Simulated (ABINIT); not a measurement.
AlPt3:

```xyz
4
Lattice="3.8899 0.0000 0.0000 0.0000 3.8899 0.0000 0.0000 0.0000 3.8899" Properties=species:S:1:pos:R:3 pbc="T T T"
Pt    1.9450    0.0000    1.9450
Pt    1.9450    1.9450    0.0000
Pt    0.0000    1.9450    1.9450
Al    0.0000    0.0000    0.0000
```

The cell comes from a database or a generator and needn't be the stable form of this composition.

Base run:

| Item | Value |
| --- | --- |
| Program | ABINIT 10.8.3 (patched build) |
| Functional | PW91 |
| Potentials or basis | JTH PAW PBE v2.0 |
| Cutoff | 517 eV |
| k mesh | 7 × 7 × 7 |
| Occupations | fermi-dirac, width 0.05 eV |
| Spin | no spin polarisation |

Its results: band gap on the k mesh none (metal or under the smearing width); pressure 6.1 GPa.

Task: The run is repeated on the same cell with these changes: functional from PW91 to LDA. What comes out?

Result: Band gap on the k mesh none (metal or under the smearing width); pressure -6.5 GPa.

LDA binds more tightly than PW91, so the same cell stands under less pressure.

Caveats: the PAW data sets were made with another functional, which shifts forces and pressure a little.

Wall time of the runs with 4 atoms in the input: LDA single point, 30 s; PW91 single point, 47 s. They ran on one thread of Arm Neoverse V1. Launch command: `abinit run.abi > log 2>&1`. The times give a sense of scale, and aren't a controlled comparison. The hosts were shared, so the times are rough.
